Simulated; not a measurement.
# BeS: the effect of functional

BeS:

```
CELL_PARAMETERS angstrom
0.00000 2.42500 2.42500
2.42500 0.00000 2.42500
2.42500 2.42500 0.00000
ATOMIC_POSITIONS crystal
S 0.75000 0.75000 0.75000
Be 0.00000 0.00000 0.00000
```

Alike in all runs:

```yaml
Program: an electronic-structure code
Task: band structure
Potentials_or_basis: all-electron LAPW, scalar-relativistic
Basis_error_allowed: 0.001 eV/atom
k_mesh: 9 × 9 × 9
Occupations: fermi-dirac, width 0.05 eV
Spin: no spin polarisation
```

```csv
functional,cutoff,gap on the mesh (eV),pressure (GPa)
LDA,226 eV (chosen from the basis error),3.00,-3.2
PBEsol,225 eV (chosen from the basis error),?,?
r2SCAN,225 eV (chosen from the basis error),3.66,1.2
```

What does the run with functional PBEsol give?

gap on the mesh 3.02 eV; pressure -0.8 GPa.

Caveats: the mesh misses the band edges, which the band path finds closer together.

Timing: 3 timed runs behind this (inputs of 2 atoms) needed 1.9 to 2.5 s of wall time each, on one thread of AMD EPYC 9B45 (Zen 5). The hosts were shared, and the program was a development build.
